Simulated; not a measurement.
**TaC under changes of volume**

One of the cells (10.985 Å³/atom); the others are scaled copies at fixed shape and fractional positions:

```xyz
2
Lattice="0.0000 2.2230 2.2230 2.2230 0.0000 2.2230 2.2230 2.2230 0.0000" Properties=species:S:1:pos:R:3 pbc="T T T"
Ta    0.0000    0.0000    0.0000
C     2.2230    2.2230    2.2230
```

* Program: an electronic-structure code
* Functional: LDA
* Potentials or basis: built-in PAW
* Cutoff: 420 eV (not typed: the program's choice for these potentials)
* k mesh: 10 × 10 × 10
* Occupations: fermi-dirac, width 0.05 eV
* Spin: no spin polarisation

```tsv
volume (Å³/atom)	energy over the lowest point (meV/atom)	pressure (GPa)
10.326	?	?
10.546	4.19	7.0
10.766	0.00	-0.7
10.985	5.77	-7.6
11.205	20.52	-13.8
11.425	43.37	-19.4
11.645	73.45	-24.4
```

What does the run at 10.326 Å³/atom give?

Energy over the lowest point 19.50 meV/atom; pressure 15.5 GPa.

Worked out: A Birch-Murnaghan fit of order 3 (a polynomial in V^(-2/3)) to the other rows has its minimum at 10.74 Å³/atom with B0 = V·E''(V) = 359 GPa and B' = 4.3. It gives 19.53 meV/atom at 10.326 Å³/atom, against the run's 19.50, and -dE/dV = 15.5 GPa, against 15.5.

Energies are extrapolated to zero smearing.

Caveats: the PAW data sets come from PBE, with cores solved anew for the run's functional, which leaves a small shift of forces and pressure.

Time and hardware: 7 timed runs behind this (LDA single point; inputs of 2 atoms) took 0.78 to 1.1 s of wall time each (median 0.82 s), on one thread of Intel Xeon at 2.3 GHz. Launch command: `dft run input.yaml --threads 1 --pin off --max-ram 3584MiB --backend cpu --events-out ev --progress --plain --runs-dir out`. The hosts were shared, and the program was a development build.
